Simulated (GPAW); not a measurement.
Runs of GPAW 26.7.0 on Ti. The structure is hexagonal, space group P6_3/mmc (No. 194). The conventional cell has a = 2.950 Å, b = 2.950 Å, c = 4.680 Å, α = 90.00°, β = 90.00°, γ = 120.00°. Ti (site symmetry -6m2) is surrounded by 12 Ti at 2.89 to 2.95 Å. 

| task | level | cell | smearing | optimizer | fmax | max steps | convergence | gap on the mesh (eV) | pressure (GPa) | relaxed volume (Å³/atom) |
| --- | --- | --- | --- | --- | --- | --- | --- | --- | --- | --- |
| single point | PBE | as given | gaussian 0.026 eV | - | - | - | - | none | -2.0 | - |
| relaxation of cell and atoms | PBE+D4 | relaxed | fermi-dirac 0.05 eV | LBFGS | 0.02 eV/Å | 40 | density=1e-05 forces=0.0001 | none | -0.1 | 17.05 |
| single point | PBE | as given | gaussian 0.024 eV | - | - | - | - | none | -2.0 | - |
| single point | PBE | as given | gaussian 0.025 eV | - | - | - | - | none | -2.0 | - |
| relaxation of cell and atoms | PBE+D3(BJ) | relaxed | fermi-dirac 0.05 eV | BFGS | 0.01 eV/Å | 60 | density=1e-05 forces=0.0001 | none | 0.0 | (a) |

Alike in all rows: potentials or basis GPAW PAW data sets (gpaw-data 1.2.1), pw; no spin polarisation; k mesh 10 × 10 × 6; cutoff (eV) 600.

Question: Fill in the values left out.

Answer: (a) 16.44.

Caveats: the real-space grid changes only in steps as the cell moves (some runs); pairwise dispersion overbinds metals, which lowers pressure and volume (some runs).

A gap of «none» marks a metal or a gap under the smearing width.

Wall times with 2 atoms in the input: PBE single point (3 runs), 41 to 43 s each; PBE+D4 cell relaxation, 3.2 min; PBE+D3(BJ) cell relaxation, 3.4 min. They ran on one thread of Arm Neoverse V1. The times give a sense of scale, and aren't a controlled comparison. The hosts were shared, so the times are rough.
